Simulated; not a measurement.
Write the native input for the program that does the following.

```
Task                  : relaxation of cell and atoms
Functional            : PBEsol
Potentials or basis   : built-in PAW
Cutoff                : 420 eV (not typed: the program's choice for these potentials)
k mesh                : 7 × 7 × 4
Occupations           : fermi-dirac, width 0.05 eV
Spin                  : collinear spin, ferromagnetic start
Starting moments      : [7.0, 0.0, 0.0, 0.0, 0.0] μB
Target pressure       : 30 GPa
Target pressure (GPa) : 30
```

The system is EuCd2Sb2.

```
Eu Sb Cd
1.0
     4.74392    0.00000    0.00000
    -2.37196    4.10836    0.00000
     0.00000    0.00000    7.70452
Eu Sb Cd
1 2 2
Cartesian
  0.0000 0.0000 0.0000
  0.0000 2.7389 1.8921
  2.3720 1.3695 5.8124
  0.0000 2.7389 4.8900
  2.3720 1.3695 2.8145
```

The cell is a database's computed one.

The input as run:

input.yaml

```yaml
crystal:
  lattice:
    - [4.7439215846, 0.0, 0.0]
    - [-2.3719607923, 4.1083566058, 0.0]
    - [0.0, 0.0, 7.70451817]
  atoms:
    - { symbol: Eu, position: [0.0, 0.0, 0.0], spin: 7.0 }
    - { symbol: Sb, position: [0.3333333333, 0.6666666667, 0.24558791] }
    - { symbol: Sb, position: [0.6666666667, 0.3333333333, 0.75441209] }
    - { symbol: Cd, position: [0.3333333333, 0.6666666667, 0.63469581] }
    - { symbol: Cd, position: [0.6666666667, 0.3333333333, 0.36530419] }
hamiltonian:
  xc: pbesol
  pseudopotentials: { kind: paw }
magnetization:
  spin_polarized: true
kpoints:
  mp_grid: { grid: [7, 7, 4] }
scf:
  occupations: { method: fermi_dirac, width: 0.05 }
output:
  forces: true
  stress: true
  eigenvalues: true
relax:
  f_tol: 0.01
  max_steps: 40
  cell: { stress_tol: 0.05, p_target: 30.0 }
```

Potentials or basis: built-in PAW.

Run with:

```sh
$ dft run input.yaml --threads 2 --pin off --max-ram 5632MiB --backend cpu --events-out ev --progress --plain --runs-dir out
```

Results of the run:

- Relaxed volume: 20.68 Å³/atom
- Relaxed cell: a = 4.287 Å, b = 4.287 Å, c = 6.495 Å, α = 90.00°, β = 90.00°, γ = 120.00°
- Space group after relaxing (to 0.05 Å): P-3m1 (No. 164)
- Energy change on relaxing (the enthalpy is what falls): +525.2 meV/atom
- Ionic steps: 9
- Pressure after relaxing: 30.0 GPa
- Band gap on the k mesh: none (metal or under the smearing width)
- Net moment: 6.99 μB per cell
- Absolute moment: 7.14 μB per cell
- Site moments: Eu +6.65; Sb -0.02; Cd +0.01 μB

Caveat: the volume moved by over 15 %; the plane-wave basis is chosen anew once the cell has moved, so the energies of steps on either side of that aren't comparable; spin-orbit coupling is left out, which moves the levels of the heavy elements; a cell with one magnetic atom can't hold antiferromagnetic order, which such compounds often take; without U or exact exchange the f levels are misplaced, which can shift volumes; the PAW data sets come from PBE, with cores solved anew for the run's functional, which leaves a small shift of forces and pressure.

Wall time 2.4 min on 2 threads of Arm Neoverse V2 (shared host), peak memory 0.7 GiB.
